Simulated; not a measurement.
ZnS: what 5 defects on Zn sites do to their neighbours

Host: ZnS (zinc blende type, F-43m), a cell from the COD. Each run holds one defect in a supercell and relaxes the ions at the host's lattice; DFT with the program (plane waves and PAW, scalar-relativistic, PBE). Charged cells have a uniform background.

```
   defect  cell charge  atoms in the cell  neighbours in the host (Å)  after relaxing (Å)  change (%)  gap on the mesh (eV)
Li for Zn           -1                 54                 4 S at 2.34                   ?           ?                     ?
Al for Zn           +1                 54                 4 S at 2.34                2.29        -2.3                   2.1
Ga for Zn           +1                 54                 4 S at 2.34                2.32        -1.1                   1.9
Cd for Zn            0                 54                 4 S at 2.34                2.49        +6.3                   2.1
In for Zn           +1                 54                 4 S at 2.34                2.47        +5.3                   1.9
```

(1) Estimate the withheld values for Li for Zn (-1).

Results:

(1) after relaxing (Å): 2.35; change (%): +0.2; gap on the mesh (eV): 2.1. The neighbours move outwards for Cd for Zn and In for Zn (+1). They move inwards for Al for Zn (+1) and Ga for Zn (+1). The widest shell is that of Cd for Zn (+6.3 %), the tightest that of Al for Zn (+1) (-2.3 %). Over the substituted atoms the rank correlation of the mean distance with the covalent radius of the new atom is 1.00; the charge of the cells differs too.

A straight line through the other 4 rows, mean distance = 1.310 + 0.819 × covalent radius (rms miss 0.01 Å), gives 2.36 Å for covalent radius = 1.28, inside the range of the rows; the run gives 2.35 Å, no farther from the line than the rows themselves.

The perfect cells hold 54 atoms, so the defects feel their images. The atoms started on their sites, so minima off the site may be missed. Runs in which the defect rebuilt its surroundings (a neighbour moved by more than 0.75 Å, or the shell split) are left out, so the table shows the tamer cases.

Run times: 5 timed runs behind this (inputs of 54 atoms) took 58 s to 2.6 min of wall time each (median 1.8 min), on 4 threads of various AMD EPYC and Intel Xeon processors. Launch command: `dft run input.yaml --threads 4 --pin off --max-ram 8192MiB --backend cpu --events-out ev --progress --plain --runs-dir out`. The machines were shared with other jobs. The program was a development build.
